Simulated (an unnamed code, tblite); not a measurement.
## A script for RhCl$_{3}$ (GFN1-xTB)

These are simulated results from tblite 0.8.0, not measurements. The cell began as a database structure and was relaxed with r2SCAN+rVV10 in plane waves (unnamed code). All runs are without spin polarisation.

Space group C2/m (No. 12), monoclinic; a = 5.962 Å, b = 10.329 Å, c = 5.976 Å, β = 108.3° in the conventional setting, 21.84 Å³ an atom. Rh is surrounded by 6 Cl at 2.34–2.35 Å; Cl is surrounded by 2 Rh at 2.34 Å; Cl is surrounded by 2 Rh at 2.35 Å.

tblite solves periodic systems at the zone centre alone, so the script builds a cluster of 2×1×2 conventional cells (64 atoms), which folds in a coarse mesh of k points.

Input script:

```python
import json
from ase import Atoms
from ase.build import make_supercell
from ase.units import Bohr, GPa, Hartree
from tblite.interface import Calculator

atoms = Atoms(['Rh', 'Rh', 'Cl', 'Cl', 'Cl', 'Cl', 'Cl', 'Cl'],
              cell=[[2.98088047, -5.16473448, 0.01803262], [2.98088047, 5.16473448, 0.01803262], [-1.9118072, 0.0, 5.66224226]],
              scaled_positions=[[0.166587756, 0.833412244, 0.0], [0.833412244, 0.166587756, 0.0], [0.921456951, 0.572482908, 0.231001976], [0.427517092, 0.078543049, 0.768998024], [0.776622576, 0.776622576, 0.767138354], [0.223377424, 0.223377424, 0.232861646], [0.572482908, 0.921456951, 0.231001976], [0.078543049, 0.427517092, 0.768998024]],
              pbc=True)
cluster = make_supercell(atoms, [[2, 2, 0], [-1, 1, 0], [0, 0, 2]])
calc = Calculator('GFN1-xTB', cluster.numbers, cluster.positions / Bohr, lattice=cluster.cell[:] / Bohr, periodic=cluster.pbc)
calc.set('temperature', 0.02 / Hartree)
calc.set('max-iter', 150)
res = calc.singlepoint()
levels = res.get('orbital-energies') * Hartree
nv = round(res.get('orbital-occupations').sum() / 2)
cells = len(cluster) // len(atoms)
out = {'energy_per_cell': res.get('energy') * Hartree / cells, 'homo': levels[nv - 1], 'lumo': levels[nv],
       'stress': (-res.get('virial') * Hartree / cluster.get_volume() / GPa).tolist(), 'charges': res.get('charges')[:len(atoms)].tolist(), 'electrons': 2 * nv / cells}
json.dump(out, open('results.json', 'w'))
for key, value in out.items():
    print(key, value)
```

Command: `python run.py`.

The log:

```
------------------------------------------------------------
  cycle        total energy    energy error   density error
------------------------------------------------------------
      1     -270.6652694660  -2.7040254E+02   6.2033408E-01
      2     -270.7167263132  -5.1456847E-02   3.8664853E-01
      3     -270.6428858426   7.3840471E-02   8.1392187E-02
      4     -270.7365394545  -9.3653612E-02   1.3668694E-02
      5     -270.7370195174  -4.8006287E-04   6.3323520E-04
      6     -270.7370221938  -2.6764361E-06   3.0272479E-05
      7     -270.7370221894   4.4503849E-09   2.3216403E-05
      8     -270.7370221965  -7.1656245E-09   1.2202275E-05
------------------------------------------------------------

energy_per_cell -920.8912027596394
homo -9.912863551516553
lumo -8.305458452291141
stress [[0.6230824998102197, -1.5846226287779907e-07, -0.030300526464219525], [-1.5846226284566928e-07, 0.4119455577744225, -4.892881296316181e-07], [-0.030300526464219442, -4.892881296718629e-07, -0.562092383099555]]
charges [0.08962841691073953, 0.08962836130801233, -0.02957268782170281, -0.029578535282055573, -0.03044789494135982, -0.03043716597003164, -0.02957213537416345, -0.02957798314690474]
electrons 60.0
```

The cycle table is in hartree for the whole cluster, and the lines after it are in eV (the energy for one cell). The printed stress is in GPa and positive in compression, and the pressure is its mean diagonal.

GFN1-xTB gives a gap of 1.61 eV. On the same cell, plane-wave PBE (unnamed code, 6×6×4 k points and the special points) gives a gap of 1.44 eV and r2SCAN a gap of 1.80 eV; on shared hosts these took about 23 and 48 core-seconds on the 8-atom cell. Semilocal gaps usually lie below measured ones. xTB was fitted to molecules, so gaps, charges and pressures of solids can be far off, and the gap also depends on the size of the cluster.

The same script was run on cells scaled at fixed shape and fractional coordinates:

```tsv
volume (Å³/atom)	energy (meV/atom)	pressure (GPa, positive in compression)	gap (eV)
19.22	84.2	11.44	2.02
20.53	19.3	4.82	1.80
21.84	0.0	0.16	1.61
23.15	13.0	-3.16	1.44
24.46	49.2	-5.55	1.30
```

A Birch-Murnaghan fit puts the minimum at 21.89 Å³/atom, 0.2 % above the given cell, with a bulk modulus of 64.6 GPa at fixed shape.

xTB was fitted mostly to molecules, and a small cluster samples few k points, so gaps, pressures and kinks along a curve can be far from a solid's.

The runs are scalar-relativistic, without spin-orbit coupling.
